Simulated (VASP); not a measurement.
# Surface energy: k spacing (1/Å) in 9 materials

VASP 6.6.1, surface energy with PBE. Wanted: surface energy, atoms not relaxed within 0.02 J/m²; face levels within 0.04 eV.

For each material the setting was tightened step by step while the others stayed fixed. A value counts as enough if it and every tighter one keep the quantity within half of the tolerance of the tightest run.

| Material | Surface energy, atoms not relaxed: k spacing (1/Å) | Face levels: k spacing (1/Å) |
|---|---|---|
| ZnSe (slab) | 0.6 | 0.45 |
| ZnS (slab) | 0.45 | 0.45 |
| Ge (slab) | 0.25 | 0.35 |
| Se (slab) | 0.35 | 0.25 |
| Si (slab) | 0.35 | 0.25 |
| Ni (slab) | 0.25 | 0.25 |
| NiO (slab) | 0.25 | 0.25 |
| Rb (slab) | ≤ 0.6 | 0.15 |
| TiC (slab) | 0.35 | 0.2 |

A ≤ means that even the loosest run tried was enough; a > means that the value before the tightest run was still off, so the need isn't settled.

In 5 of the 9 materials the face levels asks for a tighter value than the surface energy, atoms not relaxed, in 1 it is the other way round, and in 3 both need the same.

Time and hardware: 9 timed runs behind this (PBE relaxation; inputs of 3 to 24 atoms) needed 8.3 min to 2.1 h of wall time each (median 45 min), on 4 to 8 MPI ranks of various AMD EPYC and Intel Xeon processors. The hosts were shared with other jobs.
